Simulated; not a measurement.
MnNi3:

```
Ni Mn
1.0
     3.59300    0.00000    0.00000
     0.00000    3.59300    0.00000
     0.00000    0.00000    3.59300
Ni Mn
3 1
Direct
  0.50000 0.50000 0.00000
  0.50000 0.00000 0.50000
  0.00000 0.50000 0.50000
  0.00000 0.00000 0.00000
```

Base run:

- Program: an electronic-structure code
- Functional: PBE
- Potentials or basis: built-in PAW
- Cutoff: 420 eV (not typed: the program's choice for these potentials)
- k mesh: 6 × 6 × 6
- Occupations: fermi-dirac, width 0.05 eV
- Spin: collinear spin, ferromagnetic start
- Starting moments: [1.0, 1.0, 1.0, 4.0] μB
- Fixed moment: 7 μB

Its results: pressure 4.7 GPa; site moments Ni +1.07; Mn +3.59 μB.

After a change of settings the same cell gave: pressure 16.7 GPa; site moments Ni +1.41; Mn +3.96 μB. Which change was it?
A. fixed moment from 7 μB to 8.8 μB; moments at the start from [1.0, 1.0, 1.0, 4.0] to [1.26, 1.26, 1.26, 5.03]
B. fixed moment from 7 μB to 5.2 μB; moments at the start from [1.0, 1.0, 1.0, 4.0] to [0.74, 0.74, 0.74, 2.97]
C. fixed moment from 7 μB to 1.8 μB; moments at the start from [1.0, 1.0, 1.0, 4.0] to [0.26, 0.26, 0.26, 1.03]
D. fixed moment from 7 μB to 10.5 μB; moments at the start from [1.0, 1.0, 1.0, 4.0] to [1.5, 1.5, 1.5, 6.0]

A.

Caveats: the total moment is fixed, so each spin has its own Fermi level; the thresholds are loose for stress.

Run times: 7 timed runs behind this (PBE single point; inputs of 4 atoms) took 3.6 to 5.7 s of wall time each (median 3.9 s), on 2 threads of Arm Neoverse V1. Launch command: `dft run input.yaml --threads 2 --pin off --max-ram 5632MiB --backend cpu --events-out ev --progress --plain --runs-dir out`. The hosts were shared, so the times are rough. The program was a development build.
